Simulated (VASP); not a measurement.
MgCdTe2:

```
Mg Cd Te
1.0
     4.61362    0.00000    0.00000
     0.00000    4.61362    0.00000
     0.00000    0.00000    6.49047
Mg Cd Te
1 1 2
Cartesian
  2.3068 2.3068 3.2452
  0.0000 0.0000 0.0000
  0.0000 2.3068 1.6580
  2.3068 0.0000 4.8325
```

The cell comes from a database or a generator and needn't be the stable form of this composition.

| Item | Value |
| --- | --- |
| Program | VASP 6.6.1 |
| Task | relaxation of cell and atoms |
| Functional | PBE |
| Potentials or basis | VASP PAW PBE potentials, release 64 (Mg, Cd, Te) |
| Cutoff | 600 eV |
| k mesh | 6 × 6 × 4 |
| Occupations | gaussian, width 0.02 eV |
| Spin | no spin polarisation |

At the start: pressure 0.9 GPa; volume 34.54 Å³/atom.

Q: How do energy, volume and symmetry change on relaxing?

A: Over 6 steps the energy falls by 2.3 meV/atom and the volume is 35.34 Å³/atom (+2.3 %); space group P-4m2 (No. 115, to 0.05 Å).

Step by step:
```csv
step,energy change (eV),largest force (eV/Å),pressure (GPa),volume (Å³)
1,0.0000,0.0584,0.87,138.15
2,-0.0088,0.0217,-0.12,141.94
3,-0.0090,0.0259,-0.01,141.47
4,-0.0090,0.0265,0.00,141.41
5,-0.0090,0.0186,0.01,141.39
6,-0.0091,0.0008,0.02,141.36
```

Final structure:
```
CELL_PARAMETERS angstrom
4.64938 0.00000 0.00000
0.00000 4.64938 0.00000
0.00000 0.00000 6.53930
ATOMIC_POSITIONS crystal
Mg 0.50000 0.50000 0.50000
Cd 0.00000 0.00000 0.00000
Te 0.00000 0.50000 0.25643
Te 0.50000 0.00000 0.74357
```

The PBE cell relaxation behind this (4 atoms in its input) needed 2 min (wall time) on one MPI rank of Intel Xeon 6975P-C (Granite Rapids). Launch command: `mpirun -np 1 vasp_std > vasp.out`. The host was shared with other jobs.
